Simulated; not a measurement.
## Straining BiBrO

Computed with an electronic-structure code, DFT r2SCAN, scalar-relativistic, plane waves, PAW. (500 eV cutoff, 6×6×4 k-mesh, Gaussian smearing of 0.02 eV, no spin polarisation)

The relaxed crystal:

```xyz
6
Lattice="3.9257 0.0000 0.0000 0.0000 3.9257 0.0000 0.0000 0.0000 8.5261" Properties=species:S:1:pos:R:3 pbc="T T T"
Bi    0.0000    1.9629    1.2468
Bi    1.9629    0.0000    7.2793
Br    0.0000    1.9629    5.6978
Br    1.9629    0.0000    2.8283
O     0.0000    0.0000    0.0000
O     1.9629    1.9629    0.0000
```

Deformation: biaxial strain in the a-b plane, with the length and tilt of c and the atoms relaxed, all within the symmetry that the strain leaves. Energies are extrapolated to zero smearing. Stress is positive in compression, on the Cartesian axes of the cell above. Gaps are generalised Kohn–Sham gaps over the whole zone.

Spin-orbit coupling is left out, which matters for the bands and energies of heavy elements.

| strain (%) | ΔE (meV/atom) | a (Å) | b (Å) | c (Å) | σxx (GPa) | σyy (GPa) | σzz (GPa) | gap (eV) |
| --- | --- | --- | --- | --- | --- | --- | --- | --- |
| -6.0 | 82.0 | 3.690 | 3.690 | 9.271 | 10.45 | 10.45 | 0.01 | 3.16 |
| -4.0 | 34.8 | 3.769 | 3.769 | 9.042 | 6.55 | 6.55 | 0.00 | 3.07 |
| -2.0 | 8.2 | 3.847 | 3.847 | 8.798 | 3.07 | 3.07 | 0.00 | 2.85 |
| +0.0 | 0.0 | 3.926 | 3.926 | 8.526 | 0.00 | 0.00 | 0.02 | 2.63 |
| +2.0 | 7.6 | 4.004 | 4.004 | 8.268 | -2.71 | -2.71 | -0.01 | 2.41 |
| +4.0 | 28.3 | 4.083 | 4.083 | 7.975 | -4.96 | -4.96 | 0.00 | 2.17 |
| +6.0 | 59.3 | 4.161 | 4.161 | 7.675 | -6.73 | -6.73 | -0.01 | 1.93 |

Cost: 14 of the runs behind this (inputs of 6 atoms) took 15 s to 2.8 min of wall time each (median 70 s), on one thread of Arm Neoverse V1 or Arm Neoverse V2. Among them: r2SCAN single point, 15 s; r2SCAN cell relaxation (6 runs), 2.3 to 2.8 min each. Launch command: `dft run input.yaml --threads 1 --pin off --max-ram 2560MiB --backend cpu --events-out ev --progress --plain --runs-dir out`. This isn't a like-for-like benchmark. The hosts were shared, and the program was a development build.
